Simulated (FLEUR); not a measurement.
# NbB2 in FLEUR: convergence with Kmax

Input of the first run (Kmax 2.6); the others differ in this setting and in those tied to it:

The input inp.xml:

```xml
<?xml version="1.0" encoding="UTF-8" standalone="no"?>
<fleurInput fleurInputVersion="0.39">
   <comment>
      NbB2                                                                                                
   </comment>
   <calculationSetup>
      <cutoffs Kmax="2.6" Gmax="16.5" GmaxXC="16.5" numbands="0"/>
      <scfLoop itmax="60" minDistance="0.00001" maxIterBroyd="15" imix="Anderson" alpha="0.05" precondParam="0.0" spinf="2.0" sdNocoIR="T"/>
      <coreElectrons ctail="T" frcor="F" kcrel="0" coretail_lmax="0"/>
      <xcFunctional name="vwn" relativisticCorrections="F"/>
      <magnetism jspins="1"/>
      <soc l_soc="F" theta="0.0" phi="0.0" spav="F"/>
      <expertModes spex="0" secvar="F"/>
      <geometryOptimization l_f="T" forcealpha="1.0" forcemix="BFGS" epsdisp="0.0005" epsforce="0.0002"/>
      <ldaU l_linMix="F" mixParam="0.05" spinf="1.0"/>
   </calculationSetup>
   <cell>
      <bzIntegration valenceElectrons="19.0" mode="hist" fermiSmearingEnergy="0.00183747">
         <kPointListSelection listName="default-1"/>
         <!-- k-points included here -->
         <xi:include xmlns:xi="http://www.w3.org/2001/XInclude" href="kpts.xml"> </xi:include>
      </bzIntegration>
      <!-- symmetry operations included here -->
      <xi:include xmlns:xi="http://www.w3.org/2001/XInclude" href="sym.xml"> </xi:include>
      <bulkLattice scale="1.0">
         <bravaisMatrix>
            <row-1>    5.8316948205155992     0.0000000000000000     0.0000000000000000</row-1>
            <row-2>   -2.9158474102577996     5.0503958617247457     0.0000000000000000</row-2>
            <row-3>    0.0000000000000000     0.0000000000000000     6.2474345679275993</row-3>
         </bravaisMatrix>
      </bulkLattice>
   </cell>
   <atomSpecies>
      <species name="Niobium (Nb)" element="Nb" atomicNumber="41">
         <mtSphere radius="2.64" gridPoints="879" logIncrement="0.015"/>
         <atomicCutoffs lmax="10" lnonsphr="10"/>
         <electronConfig flipSpins="F">
            <coreConfig>(1s1/2) (2s1/2) (2p1/2) (2p3/2) (3s1/2) (3p1/2) (3p3/2) (3d3/2) (3d5/2)</coreConfig>
            <valenceConfig>(4s1/2) (4p1/2) (4p3/2) (5s1/2) (4d3/2) (4d5/2)</valenceConfig>
            <stateOccupation state="(5s1/2)" spinUp="0.500000" spinDown="0.500000"/>
            <stateOccupation state="(4d3/2)" spinUp="0.800000" spinDown="0.800000"/>
            <stateOccupation state="(4d5/2)" spinUp="1.200000" spinDown="1.200000"/>
         </electronConfig>
         <energyParameters s="5" p="5" d="4" f="4"/>
         <lo type="SCLO" l="0" n="4" eDeriv="0"/>
         <lo type="SCLO" l="1" n="4" eDeriv="0"/>
         <lo type="SCLO" l="1" n="4" eDeriv="1"/>
         <lo type="SCLO" l="2" n="4" eDeriv="2"/>
         <lo type="SCLO" l="3" n="4" eDeriv="2"/>
      </species>
      <species name="Boron (B)" element="B" atomicNumber="5">
         <mtSphere radius="1.5" gridPoints="499" logIncrement="0.02"/>
         <atomicCutoffs lmax="8" lnonsphr="8"/>
         <electronConfig flipSpins="F">
            <coreConfig>(1s1/2)</coreConfig>
            <valenceConfig>(2s1/2) (2p1/2) (2p3/2)</valenceConfig>
            <stateOccupation state="(2p1/2)" spinUp="0.166667" spinDown="0.166667"/>
            <stateOccupation state="(2p3/2)" spinUp="0.333333" spinDown="0.333333"/>
         </electronConfig>
         <energyParameters s="2" p="2" d="3" f="4"/>
         <lo type="SCLO" l="0" n="2" eDeriv="2"/>
         <lo type="SCLO" l="1" n="2" eDeriv="2"/>
         <lo type="SCLO" l="2" n="3" eDeriv="2"/>
      </species>
   </atomSpecies>
   <atomGroups>
      <atomGroup species="Niobium (Nb)">
         <relPos label="                   1">-.0018930000 -.0058310000 .0104350000</relPos>
         <force calculate="T" relaxXYZ="TTT"/>
      </atomGroup>
      <atomGroup species="Boron (B)">
         <relPos label="                   2">-.3396420000 .3300920000 .4948110000</relPos>
         <force calculate="T" relaxXYZ="TTT"/>
      </atomGroup>
      <atomGroup species="Boron (B)">
         <relPos label="                   3">.3403960000 -.3444740000 -.4819450000</relPos>
         <force calculate="T" relaxXYZ="TTT"/>
      </atomGroup>
   </atomGroups>
   <output dos="F" band="F" slice="F">
      <checks vchk="F" cdinf="F"/>
      <bandDOS minEnergy="-.5*Htr" maxEnergy="0.5*Htr" sigma="0.015" storeEVData="T"/>
      <vacuumDOS vacdos="F" integ="F" star="F" nstars="0" locx1="0.0" locy1="0.0" locx2="0.0" locy2="0.0" nstm="0" tworkf="0.0"/>
      <unfoldingBand unfoldBand="F" supercellX="1" supercellY="1" supercellZ="1"/>
      <plotting iplot="0" polar="F">
         <plot TwoD="T" vec1="  1.0  0.0  0.0" vec2="  0.0  1.0  0.0" vec3="  0.0  0.0  1.0" zero="  0.0  0.0  0.0" file="plot"/>
      </plotting>
      <chargeDensitySlicing numkpt="0" minEigenval="0.0" maxEigenval="0.0" nnne="0" pallst="F"/>
      <specialOutput eonly="F"/>
      <moessbauerParams electricFieldGradient="T" isomerShift="T" coreHyperfine="T" valenceHyperfine="T"/>
      <magneticCircularDichroism mcd="F" energyLo="-10.0" energyUp="0.0"/>
   </output>
  <!-- We include the file relax.xml here to enable relaxations (see documentation) -->
  <xi:include xmlns:xi="http://www.w3.org/2001/XInclude" href="relax.xml"> <xi:fallback/> </xi:include>
</fleurInput>
```

File crystal.txt:

```
NbB2
&input cartesian=F /
3.0860000000  0.0000000000  0.0000000000
-1.5430000000  2.6725543961  0.0000000000
0.0000000000  0.0000000000  3.3060000000
1.8897261246
1.0 1.0 1.0

3
41 -0.0018930000  -0.0058310000  0.0104350000
5 0.6603580000  0.3300920000  0.4948110000
5 0.3403960000  0.6555260000  0.5180550000

&kpt div1=4 div2=4 div3=4 gamma=T /
```

Potentials or basis: all-electron, FLAPW.

The run is started by

```console
$ inpgen -f crystal.txt -profile fastHighL
$ # inp.xml edited to the form shown
$ fleur_MPI
```

The cell isn't the ideal one: atoms moved at random.

Hardware: 1 thread of Arm Neoverse N1, on a shared host.

**Question.** The values tried are 2.6, 3, 3.4, 3.8, 4.2, 4.6, 5, 5.5, loosest first. From which on does the energy stay within 1 meV/atom of the tightest run that finished?

**Answer.** From 5 on.

```
Kmax  energy less the tightest run, at zero smearing (meV/atom)  largest force (eV/Å)  SCF cycles  CPU time (s)  peak memory (GiB)
 2.6                                                     662.45                 0.795          19           270               0.21
   3                                                     233.51                 0.797          19           280               0.22
 3.4                                                      63.91                 0.857          19           280               0.22
 3.8                                                      21.17                 0.860          19           300               0.22
 4.2                                                       6.33                 0.860          19           320               0.22
 4.6                                                       2.06                 0.859          19           360               0.22
   5                                                       0.59                 0.859          19           420               0.22
 5.5                                                       0.00                 0.859          19           540               0.21
```

Against the tightest run, the largest force stays within 0.005 eV/Å from 3.4 on. The tightest run that finished is the yardstick and may itself not be fully converged.

Caveat, for the tightest run too: the k mesh is coarse (spacing up to 0.59 Å⁻¹), so the values aren't converged.
